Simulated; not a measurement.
## Li$_{3}$Hg: a faulty run and its cure

Intended: Li$_{3}$Hg, PBE, plane waves and PAW. The input:

```yaml
crystal:
  lattice:
    - [0.0, 3.2805, 3.2805]
    - [3.2805, 0.0, 3.2805]
    - [3.2805, 3.2805, 0.0]
  atoms:
    - { symbol: Li, position: [0.25, 0.25, 0.25] }
    - { symbol: Li, position: [0.75, 0.75, 0.75] }
    - { symbol: Li, position: [0.5, 0.5, 0.5] }
    - { symbol: Hg, position: [0.0, 0.0, 0.0] }
basis:
  ecutwfc: 420
kpoints:
  mp_grid: { grid: [12, 12, 12] }
hamiltonian:
  xc: pbe
scf:
  occupations: { method: gaussian, width: 0.1 }
  n_extra_bands: 0
output:
  forces: true
  stress: true
  eigenvalues: true
```

From the log:

```text
Error: inconsistent input (scf.n_extra_bands, scf.occupations.method): n_bands = 15 leaves no empty band above the 15 bands per channel that the deck's 29 electrons occupy, and the occupations search for the Fermi level (a smearing at a finite width, or tetrahedra): a level found among occupied bands alone can fill a metal as an insulator …
```

**Question.** What is wrong, and how is it cured?

**Answer.** The fault is no empty bands beside a smearing. A smearing spreads electrons over states above the Fermi level, and these must be among the bands solved. The cure is more bands.

The change to the input:

```diff
 scf:
-  n_extra_bands: 0
```

Result of the mended run: a pressure of -0.21 GPa, no gap.